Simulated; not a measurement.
TaRu under changes of volume

One of the cells (16.122 Å³/atom); the others are scaled copies at fixed shape and fractional positions:

```
CELL_PARAMETERS angstrom
1.65412 -2.34161 0.00000
1.65412 2.34161 0.00000
0.00000 0.00000 4.16242
ATOMIC_POSITIONS crystal
Ta 0.50000 0.50000 0.50000
Ru 0.00000 0.00000 0.00000
```

The cell comes from a database or a generator and needn't be the stable form of this composition.

- Program: an electronic-structure code
- Functional: HSE06
- Potentials or basis: built-in PAW
- Cutoff: 420 eV (not typed: the program's choice for these potentials)
- k mesh: 6 × 6 × 4
- Occupations: fermi-dirac, width 0.05 eV
- Spin: no spin polarisation

```csv
volume (Å³/atom),energy over the lowest point (meV/atom),pressure (GPa)
15.155,13.83,9.6
15.477,0.92,3.4
15.800,0.00,-2.3
16.122,9.82,-7.3
16.445,29.24,-11.8
16.767,?,?
17.090,92.96,-19.5
```

Question: What does the run at 16.767 Å³/atom give?

Answer: Energy over the lowest point 57.25 meV/atom; pressure -15.8 GPa.

Worked out: A Birch-Murnaghan fit of order 3 (a polynomial in V^(-2/3)) to the other rows has its minimum at 15.66 Å³/atom with B0 = V·E''(V) = 271 GPa and B' = 4.4 at fixed shape and positions, which overstates the stiffness. It gives 57.21 meV/atom at 16.767 Å³/atom, against the run's 57.25, and -dE/dV = -15.9 GPa, against -15.8.

Energies are extrapolated to zero smearing.

Caveats: all runs use coarse meshes; the PAW data sets come from PBE, with cores solved anew for the run's functional, which leaves a small shift of forces and pressure; the thresholds are loose for stress.

Cost: 7 timed runs behind this (HSE06 single point; inputs of 2 atoms) took 20 to 32 s of wall time each (median 25 s), on one NVIDIA H100 GPU, with 2 threads of AMD EPYC 7R13 (Zen 3). The hosts were shared, so the times are rough. The program was a development build.
